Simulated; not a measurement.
# AlAs under changes of volume

One of the cells (22.675 Å³/atom); the others are scaled copies at fixed shape and fractional positions:

```xyz
2
Lattice="0.0000 2.8304 2.8304 2.8304 0.0000 2.8304 2.8304 2.8304 0.0000" Properties=species:S:1:pos:R:3 pbc="T T T"
As    4.2456    4.2456    4.2456
Al    0.0000    0.0000    0.0000
```

```yaml
Program: an electronic-structure code
Functional: PBE
Potentials_or_basis: built-in PAW earlier set
Cutoff: "900 eV (not typed: the program's choice for these potentials)"
k_mesh: 8 × 8 × 8
Occupations: fermi-dirac, width 0.05 eV
Spin: no spin polarisation
```

```csv
volume (Å³/atom),energy over the lowest point (meV/atom),pressure (GPa),gap on the mesh (eV)
21.314,50.11,8.0,1.33
21.768,30.26,6.0,1.37
22.221,?,?,?
22.675,6.28,2.6,1.44
23.128,1.15,1.1,1.48
23.582,0.00,-0.3,1.51
24.035,2.45,-1.5,1.54
```

Question: What does the run at 22.221 Å³/atom give?

Answer: Energy over the lowest point 15.83 meV/atom; pressure 4.2 GPa; gap on the mesh 1.41 eV.

Worked out: A Birch-Murnaghan fit of order 3 (a polynomial in V^(-2/3)) to the other rows has its minimum at 23.49 Å³/atom with B0 = V·E''(V) = 67 GPa and B' = 4.2. It gives 15.84 meV/atom at 22.221 Å³/atom, against the run's 15.83, and -dE/dV = 4.2 GPa, against 4.2. A straight line through the other rows of the gap, of slope 1.76 eV per unit of ln V, gives 1.41 eV, against the run's 1.41.

Energies are extrapolated to zero smearing.

A mesh can miss the band edges. Spin-orbit coupling on As is left out.

Run times: 7 timed runs behind this (PBE single point; inputs of 2 atoms) took 2.4 to 2.9 s of wall time each (median 2.6 s), on 2 threads of Arm Neoverse V2. Launch command: `dft run input.yaml --threads 2 --pin off --max-ram 5120MiB --backend cpu --events-out ev --progress --plain --runs-dir out`. The hosts were shared with other jobs. The program was a development build.
